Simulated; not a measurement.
Set up this calculation, as the native input.

| Item | Value |
| --- | --- |
| Task | single point |
| Functional | PBE |
| Potentials or basis | built-in PAW |
| Cutoff | 420 eV (not typed: the program's choice for these potentials) |
| k mesh | 6 × 6 × 6 |
| Occupations | fermi-dirac, width 0.05 eV |
| Spin | no spin polarisation |

Crystal: BaPbO3.

```
Pb Ba O
1.0
     4.36222    0.00000    0.00000
     0.00000    4.36222    0.00000
     0.00000    0.00000    4.36222
Pb Ba O
1 1 3
Cartesian
  0.0088 0.0169 -0.0146
  2.2392 2.2213 2.1817
  2.1520 -0.0085 -0.0396
  0.0426 -0.0019 2.1691
  0.0053 2.1441 0.0097
```

The cell comes from a database or a generator and needn't be the stable form of this composition.

The cell isn't the ideal one: atoms moved at random, drawn with an rms of 0.05 Å.

The input as run:

input.yaml

```yaml
crystal:
  lattice:
    - [4.362221, 0.0, 0.0]
    - [0.0, 4.362221, 0.0]
    - [0.0, 0.0, 4.362221]
  atoms:
    - { symbol: Pb, position: [0.002011, 0.003863, -0.003341] }
    - { symbol: Ba, position: [0.513318, 0.50921, 0.50014] }
    - { symbol: O, position: [0.493326, -0.001946, -0.009073] }
    - { symbol: O, position: [0.009763, -0.00044, 0.497252] }
    - { symbol: O, position: [0.001211, 0.491515, 0.002217] }
hamiltonian:
  xc: pbe
  pseudopotentials: { kind: paw }
kpoints:
  mp_grid: { grid: [6, 6, 6] }
scf:
  occupations: { method: fermi_dirac, width: 0.05 }
output:
  forces: true
  stress: true
  eigenvalues: true
```

Potentials or basis: built-in PAW.

The run is started by

```bash
$ dft run input.yaml --threads 2 --pin off --max-ram 5120MiB --backend cpu --events-out ev --progress --plain --runs-dir out
```

It gave:

| Item | Value |
| --- | --- |
| Pressure | -0.6 GPa |
| Largest force | 0.725 eV/Å |
| Band gap on the k mesh | none (metal or under the smearing width) |

Caveat: the pressure holds a Pulay correction of +0.5 GPa for the finite cutoff.

It took 15 s on 2 threads of Intel(R) Xeon(R) Processor @ 2.70GHz, with other jobs on the host, peak memory 0.49 GiB.
